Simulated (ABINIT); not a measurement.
# SnSe2 (P-3m1) in ABINIT: a series of runs, part 2 of 3

ABINIT 10.8.3 (patched build).

### Step 3. Single point, LDA

run.abi reads:

```
pp_dirpath "./"
pseudos "Sn.upf, Se.upf"

acell 3*1.0 Angstrom
rprim
     3.8110000000     0.0000000000     0.0000000000
    -1.9055000000     3.3004228138     0.0000000000
     0.0000000000     0.0000000000     6.1360000000
ntypat 2
znucl 50 34
natom 3
typat 1 2 2
xred
     0.0000000000     0.0000000000     0.0000000000
     0.6666666667     0.3333333333     0.7510000000
     0.3333333333     0.6666666667     0.2490000000

ecut 39.0

kptopt 1
ngkpt 6 6 4
nshiftk 1
shiftk 0.0 0.0 0.0

ixc 7

nband 28
occopt 3
tsmear 0.05 eV

nstep 100
tolvrs 1.0e-10

iomode 3
prtwf 0
prteig 0
prtebands 0
prtden 1
prtvha 1
prtvclmb 1
prtpot 1
prtelf 1
```

Potentials or basis: PseudoDojo NC SR LDA v0.4.1 standard.

Launch:

```console
$ mpirun --bind-to none -np 4 abinit run.abi > log 2>&1
```

run.abo:

```text
.Version 10.8.3 of ABINIT
 Symmetries : space group P-3 m 1 (#164); Bravais hP (primitive hexag.)
================================================================================
 Values of the parameters that define the memory need of the present run
     intxc =       0    ionmov =       0      iscf =       7    lmnmax =       6
     lnmax =       6     mgfft =      72  mpssoang =       3    mqgrid =    3260
     natom =       3  nloc_mem =       1    nspden =       1   nspinor =       1
    nsppol =       1      nsym =      12    n1xccc =    2501    ntypat =       2
    occopt =       3   xclevel =       1
       mpw =        6078          nfft =      145800          nkpt =          24
================================================================================
================================================================================

--------------------------------------------------------------------------------
------------- Echo of variables that govern the present computation ------------
--------------------------------------------------------------------------------
 -outvars: echo values of preprocessed input variables --------
            acell      1.8897261259E+00  1.8897261259E+00  1.8897261259E+00 Bohr
              amu      1.18710000E+02  7.89600000E+01
             ecut      3.90000000E+01 Hartree
              ixc           7
         kptrlatt        6    0    0      0    6    0      0    0    4
          kptrlen      4.32104776E+01
            natom           3
            nband          28
            ngfft          45      45      72
             nkpt          24
            nstep         100
             nsym          12
           ntypat           2
           occopt           3
        prtebands           0
           prteig           0
           prtelf           1
           prtpot           1
         prtvclmb           1
           prtvha           1
            prtwf           0
            rprim      3.8110000000E+00  0.0000000000E+00  0.0000000000E+00
                      -1.9055000000E+00  3.3004228138E+00  0.0000000000E+00
[... 157 lines left out ...]
    3     -0.00000000000000    -0.00000000000000     0.00945199221310
 frms,max,avg= 4.4557119E-03 9.4519922E-03   0.000E+00  0.000E+00  0.000E+00 h/b

 cartesian forces (eV/Angstrom) at end:
    1     -0.00000000000000    -0.00000000000000    -0.00000000000000
    2      0.00000000000000     0.00000000000000    -0.48604098169724
    3     -0.00000000000000    -0.00000000000000     0.48604098169724
 frms,max,avg= 2.2912192E-01 4.8604098E-01   0.000E+00  0.000E+00  0.000E+00 e/A
 length scales=  1.889726125908  1.889726125908  1.889726125908 bohr
              =  1.000000000000  1.000000000000  1.000000000000 angstroms
 Fermi (or HOMO) energy (hartree) =   0.14569   Average Vxc (hartree)=  -0.38228
 Eigenvalues (hartree) for nkpt=  24  k points:
 kpt#   1, nband= 28, wtk=  0.00694, kpt=  0.0000  0.0000  0.0000 (reduced coord)
  -1.59494   -1.59494   -1.59493   -1.59493   -1.59307   -1.59307   -1.59305   -1.59305
  -1.59240   -1.59239   -0.64543   -0.64543   -0.64380   -0.64332   -0.64332   -0.38387
  -0.31834   -0.09328    0.10750    0.10750    0.11917    0.11917    0.13357    0.16456
   0.23633    0.30003    0.30003    0.42918
      occupation numbers for kpt#   1
   2.00000    2.00000    2.00000    2.00000    2.00000    2.00000    2.00000    2.00000
   2.00000    2.00000    2.00000    2.00000    2.00000    2.00000    2.00000    2.00000
   2.00000    2.00000    2.00000    2.00000    2.00000    2.00000    1.99727    0.00007
   0.00000    0.00000    0.00000    0.00000
 prteigrs : prtvol=0 or 1, do not print more k-points.

--- !EnergyTerms
iteration_state     : {dtset: 1, }
comment             : Components of total free energy in Hartree
kinetic             :  2.03703836792616E+02
hartree             :  9.60901684803028E+01
xc                  : -6.94723384765515E+01
Ewald energy        : -1.70524006997626E+02
psp_core            :  7.88137891167926E+00
local_psp           : -2.64461717530500E+02
non_local_psp       : -1.24192328180904E+02
internal            : -3.20975007000983E+02
'-kT*entropy'       : -3.58562162695180E-06
total_energy        : -3.20975010586604E+02
total_energy_eV     : -8.73417498837993E+03
band_energy         : -3.92676103565672E+01
...

 Cartesian components of stress tensor (hartree/bohr^3)
  sigma(1 1)= -3.40923480E-06  sigma(3 2)=  0.00000000E+00
  sigma(2 2)= -3.40923460E-06  sigma(3 1)=  0.00000000E+00
  sigma(3 3)= -5.18208137E-05  sigma(2 1)=  0.00000000E+00

-Cartesian components of stress tensor (GPa)         [Pressure=  5.7508E-01 GPa]
- sigma(1 1)= -1.00303151E-01  sigma(3 2)=  0.00000000E+00
- sigma(2 2)= -1.00303145E-01  sigma(3 1)=  0.00000000E+00
- sigma(3 3)= -1.52462098E+00  sigma(2 1)=  0.00000000E+00

== END DATASET(S) ==============================================================
================================================================================

 -outvars: echo values of variables after computation  --------
            acell      1.8897261259E+00  1.8897261259E+00  1.8897261259E+00 Bohr
           etotal     -3.2097501059E+02
            fcart     -4.8683310106E-29 -2.9456473660E-29 -0.0000000000E+00
                       9.9119219376E-29  5.7901083722E-29 -9.4519922131E-03
                      -5.0435909270E-29 -2.8444610061E-29  9.4519922131E-03
            rprim      3.8110000000E+00  0.0000000000E+00  0.0000000000E+00
                      -1.9055000000E+00  3.3004228138E+00  0.0000000000E+00
                       0.0000000000E+00  0.0000000000E+00  6.1360000000E+00
           strten     -3.4092348019E-06 -3.4092345956E-06 -5.1820813728E-05
                       0.0000000000E+00  0.0000000000E+00  0.0000000000E+00
           xangst      0.0000000000E+00  0.0000000000E+00  0.0000000000E+00
                       1.9055000000E+00  1.1001409379E+00  4.6081360000E+00
                       3.9252476502E-17  2.2002818759E+00  1.5278640000E+00
             xred      0.0000000000E+00  0.0000000000E+00  0.0000000000E+00
                       6.6666666667E-01  3.3333333333E-01  7.5100000000E-01
                       3.3333333333E-01  6.6666666667E-01  2.4900000000E-01
 Calculation completed.
```

Results:

```yaml
Free_energy: -8734.1750 eV
Pressure: 0.6 GPa
Largest_force: 0.486 eV/Å
Band_gap_on_the_k_mesh: 0.66 eV, indirect (least direct gap 0.84 eV)
Valence_electrons_inside_the_program's_atomic_spheres: Sn 10.51; Se 13.24
```

Forces on the atoms (eV/Å):
```
Sn   0.000  0.000  0.000
Se   0.000  0.000 -0.486
Se   0.000  0.000  0.486
```

Levels at points of the mesh, in eV from the valence-band top:
```
           k point  band 20  band 21  band 22  band 23  band 24  band 25  band 26  band 27
(0.00, 0.00, 0.00)    -0.71    -0.39    -0.39     0.00     0.84     2.80     4.53     4.53
(0.50, 0.00, 0.00)    -2.94    -2.70    -1.25    -0.31     1.04     3.64     5.33     5.37
(0.00, 0.00, 0.50)    -0.80    -0.80    -0.24    -0.24     2.29     2.75     4.25     4.25
(0.50, 0.00, 0.50)    -2.54    -2.01    -0.87    -0.71     0.73     4.12     4.71     5.78
```

Caveat: spin-orbit coupling is left out, which moves the levels of the heavy elements. A k mesh can miss the band edges.

### Step 4. Single point, PBE

Edit run.abi of step 3 so:

```diff
@@ -1,4 +1,6 @@
+# Pseudopotentials
 pp_dirpath "./"
-pseudos "Sn.upf, Se.upf"
+pseudos "Sn.GGA_PBE-JTH.xml, Se.GGA_PBE-JTH.xml"
 
+# Structure
 acell 3*1.0 Angstrom
@@ -17,4 +19,7 @@
 
-ecut 39.0
+# Plane-wave basis
+ecut 22.0
+pawecutdg 44.0
 
+# k points
 kptopt 1
@@ -24,19 +29,20 @@
 
-ixc 7
+# Exchange and correlation
+ixc 11
 
-nband 28
+# Bands and occupations
+nband 17
 occopt 3
-tsmear 0.05 eV
+tsmear 0.00183747
 
+# SCF cycle
 nstep 100
-tolvrs 1.0e-10
+tolvrs 1.0e-9
 
+# Output
 iomode 3
 prtwf 0
+prtden 0
 prteig 0
 prtebands 0
-prtden 1
-prtvha 1
-prtvclmb 1
-prtpot 1
-prtelf 1
+enunit 1
```

Potentials or basis: JTH PAW PBE v2.0.

Launch:

```console
$ mpirun --bind-to none -np 4 abinit run.abi > log 2>&1
```

Hardware: 4 MPI ranks of Arm Neoverse V1, shared host.

It converged, with:

```
Free energy                                           : -2419.1917 eV
Pressure                                              : 5.6 GPa
Largest force                                         : 0.781 eV/Å
Band gap on the k mesh                                : 0.83 eV, indirect (least direct gap 1.11 eV)
Valence electrons inside the program's atomic spheres : Sn 11.91; Se 3.95
```

Forces on the atoms (eV/Å):
```
Sn   0.000  0.000  0.000
Se   0.000  0.000 -0.781
Se   0.000  0.000  0.781
```

Stress tensor (GPa, compression positive):
```
5.09 0.00 0.00
0.00 5.09 0.00
0.00 0.00 6.48
```

Levels at points of the mesh, in eV from the valence-band top:
| k point | band 11 | band 12 | band 13 | band 14 | band 15 | band 16 |
| --- | --- | --- | --- | --- | --- | --- |
| (0.00, 0.00, 0.00) | -0.37 | -0.37 | 0.00 | 1.11 | 2.96 | 4.66 |
| (0.50, 0.00, 0.00) | -2.67 | -1.19 | -0.29 | 1.17 | 3.81 | 5.47 |
| (0.00, 0.00, 0.50) | -0.78 | -0.22 | -0.22 | 2.47 | 2.94 | 4.39 |
| (0.50, 0.00, 0.50) | -1.99 | -0.82 | -0.68 | 0.88 | 4.27 | 4.85 |

Caveat: spin-orbit coupling is left out, which moves the levels of the heavy elements; this functional lacks dispersion, which binds the layers, so the pressure and a relaxed spacing across them are unreliable.

### Step 5. Single point, LDA

run.abi reads:

```
# Pseudopotentials
pp_dirpath "./"
pseudos "Sn.upf, Se.upf"

# Structure
acell 3.811 3.811 6.136 Angstrom
rprim
     1.0000000000     0.0000000000     0.0000000000
    -0.5000000000     0.8660254038     0.0000000000
     0.0000000000     0.0000000000     1.0000000000
ntypat 2
znucl 50 34
natom 3
typat 1 2 2
xred
     0.0000000000     0.0000000000     0.0000000000
     0.6666666667     0.3333333333     0.7510000000
     0.3333333333     0.6666666667     0.2490000000

# Plane-wave basis
ecut 52.0

# k points
kptopt 1
ngkpt 6 6 4
nshiftk 1
shiftk 0.0 0.0 0.0

# Exchange and correlation
ixc 7

# Bands and occupations
nband 42
occopt 3
tsmear 0.00183747

# SCF cycle
nstep 100
tolvrs 1.0e-10

# Output
iomode 3
prtwf 0
prtden 0
prteig 0
prtebands 0
```

Potentials or basis: PseudoDojo NC SR LDA v0.4 stringent.

Launch:

```console
$ mpirun --bind-to none -np 4 abinit run.abi > log 2>&1
```

run.abo:

```text
.Version 10.8.3 of ABINIT
 Symmetries : space group P-3 m 1 (#164); Bravais hP (primitive hexag.)
================================================================================
 Values of the parameters that define the memory need of the present run
     intxc =       0    ionmov =       0      iscf =       7    lmnmax =       6
     lnmax =       6     mgfft =      80  mpssoang =       3    mqgrid =    3765
     natom =       3  nloc_mem =       1    nspden =       1   nspinor =       1
    nsppol =       1      nsym =      12    n1xccc =    2501    ntypat =       2
    occopt =       3   xclevel =       1
       mpw =        9352          nfft =      184320          nkpt =          24
================================================================================
================================================================================

--------------------------------------------------------------------------------
------------- Echo of variables that govern the present computation ------------
--------------------------------------------------------------------------------
 -outvars: echo values of preprocessed input variables --------
            acell      7.2017462658E+00  7.2017462658E+00  1.1595359509E+01 Bohr
              amu      1.18710000E+02  7.89600000E+01
             ecut      5.20000000E+01 Hartree
              ixc           7
         kptrlatt        6    0    0      0    6    0      0    0    4
          kptrlen      4.32104776E+01
            natom           3
            nband          42
            ngfft          48      48      80
             nkpt          24
            nstep         100
             nsym          12
           ntypat           2
           occopt           3
           prtden           0
        prtebands           0
           prteig           0
            prtwf           0
            rprim      1.0000000000E+00  0.0000000000E+00  0.0000000000E+00
                      -5.0000000000E-01  8.6602540380E-01  0.0000000000E+00
                       0.0000000000E+00  0.0000000000E+00  1.0000000000E+00
[... 149 lines left out ...]
    3      0.00000000000000     0.00000000000000     0.47850566061932
 frms,max,avg= 2.2556973E-01 4.7850566E-01   0.000E+00  0.000E+00  0.000E+00 e/A
 length scales=  7.201746265835  7.201746265835 11.595359508570 bohr
              =  3.811000000000  3.811000000000  6.136000000000 angstroms
 Fermi (or HOMO) energy (hartree) =   0.20680   Average Vxc (hartree)=  -0.38371
 Eigenvalues (hartree) for nkpt=  24  k points:
 kpt#   1, nband= 42, wtk=  0.00694, kpt=  0.0000  0.0000  0.0000 (reduced coord)
  -7.38271   -7.38271   -5.18024   -5.18024   -5.18024   -5.18024   -5.17854   -5.17854
  -4.53930   -2.91922   -2.91922   -2.91909   -1.53216   -1.53216   -1.53216   -1.53216
  -1.53066   -1.53066   -1.53064   -1.53064   -1.53010   -1.53009   -0.58385   -0.58385
  -0.58229   -0.58176   -0.58176   -0.32237   -0.25695   -0.03244    0.16861    0.16861
   0.18044    0.18044    0.19418    0.22641    0.29751    0.36138    0.36138    0.49027
   0.52405    0.52405
      occupation numbers for kpt#   1
   2.00000    2.00000    2.00000    2.00000    2.00000    2.00000    2.00000    2.00000
   2.00000    2.00000    2.00000    2.00000    2.00000    2.00000    2.00000    2.00000
   2.00000    2.00000    2.00000    2.00000    2.00000    2.00000    2.00000    2.00000
   2.00000    2.00000    2.00000    2.00000    2.00000    2.00000    2.00000    2.00000
   2.00000    2.00000    1.99792    0.00005    0.00000    0.00000    0.00000    0.00000
   0.00000    0.00000
 prteigrs : prtvol=0 or 1, do not print more k-points.

--- !EnergyTerms
iteration_state     : {dtset: 1, }
comment             : Components of total free energy in Hartree
kinetic             :  3.68991353238741E+02
hartree             :  3.68814286750494E+02
xc                  : -9.15159456365463E+01
Ewald energy        : -3.93006523171624E+02
psp_core            :  1.06591181768800E+01
local_psp           : -9.85397529378806E+02
non_local_psp       : -1.83031036933256E+02
internal            : -9.04486276954117E+02
'-kT*entropy'       : -3.17783384529940E-06
total_energy        : -9.04486280131951E+02
total_energy_eV     : -2.46123255228611E+04
band_energy         : -1.54702163567050E+02
...

 Cartesian components of stress tensor (hartree/bohr^3)
  sigma(1 1)= -1.10818716E-05  sigma(3 2)=  0.00000000E+00
  sigma(2 2)= -1.10818723E-05  sigma(3 1)=  0.00000000E+00
  sigma(3 3)= -6.14965203E-05  sigma(2 1)=  0.00000000E+00

-Cartesian components of stress tensor (GPa)         [Pressure=  8.2046E-01 GPa]
- sigma(1 1)= -3.26039919E-01  sigma(3 2)=  0.00000000E+00
- sigma(2 2)= -3.26039941E-01  sigma(3 1)=  0.00000000E+00
- sigma(3 3)= -1.80929009E+00  sigma(2 1)=  0.00000000E+00

== END DATASET(S) ==============================================================
================================================================================

 -outvars: echo values of variables after computation  --------
            acell      7.2017462658E+00  7.2017462658E+00  1.1595359509E+01 Bohr
           etotal     -9.0448628013E+02
            fcart      1.9960157143E-28  1.1501516242E-28 -5.7824115866E-19
                      -9.9713155759E-28 -1.2663472941E-27 -9.3054535490E-03
                       7.9752998616E-28  1.1513321317E-27  9.3054535490E-03
            rprim      1.0000000000E+00  0.0000000000E+00  0.0000000000E+00
                      -5.0000000000E-01  8.6602540380E-01  0.0000000000E+00
                       0.0000000000E+00  0.0000000000E+00  1.0000000000E+00
           strten     -1.1081871607E-05 -1.1081872342E-05 -6.1496520251E-05
                       0.0000000000E+00  0.0000000000E+00  0.0000000000E+00
           xangst      0.0000000000E+00  0.0000000000E+00  0.0000000000E+00
                       1.9055000000E+00  1.1001409380E+00  4.6081360000E+00
                       3.9252476502E-17  2.2002818759E+00  1.5278640000E+00
             xred      0.0000000000E+00  0.0000000000E+00  0.0000000000E+00
                       6.6666666667E-01  3.3333333333E-01  7.5100000000E-01
                       3.3333333333E-01  6.6666666667E-01  2.4900000000E-01
 Calculation completed.
```

Results:

| Quantity | Value |
| --- | --- |
| Free energy | -24612.3255 eV |
| Pressure | 0.8 GPa |
| Largest force | 0.479 eV/Å |
| Band gap on the k mesh | 0.69 eV, indirect (least direct gap 0.88 eV) |
| Valence electrons inside the program's atomic spheres | Sn 18.48; Se 21.25 |

Forces on the atoms (eV/Å):
```
Sn   0.000  0.000  0.000
Se   0.000  0.000 -0.479
Se   0.000  0.000  0.479
```

Levels at points of the mesh, in eV from the valence-band top:
```
           k point  band 31  band 32  band 33  band 34  band 35  band 36  band 37  band 38  band 39  band 40
(0.00, 0.00, 0.00)    -0.70    -0.70    -0.37    -0.37     0.00     0.88     2.81     4.55     4.55     8.06
(0.50, 0.00, 0.00)    -4.50    -2.93    -2.69    -1.24    -0.29     1.06     3.65     5.35     5.39     7.18
(0.00, 0.00, 0.50)    -2.09    -0.79    -0.79    -0.22    -0.22     2.32     2.76     4.28     4.28     8.03
(0.50, 0.00, 0.50)    -4.96    -2.52    -2.01    -0.85    -0.69     0.75     4.13     4.73     5.80     6.26
```

Caveat: spin-orbit coupling is left out, which moves the levels of the heavy elements. A k mesh can miss the band edges.

(Continued in part 3 of 3.)
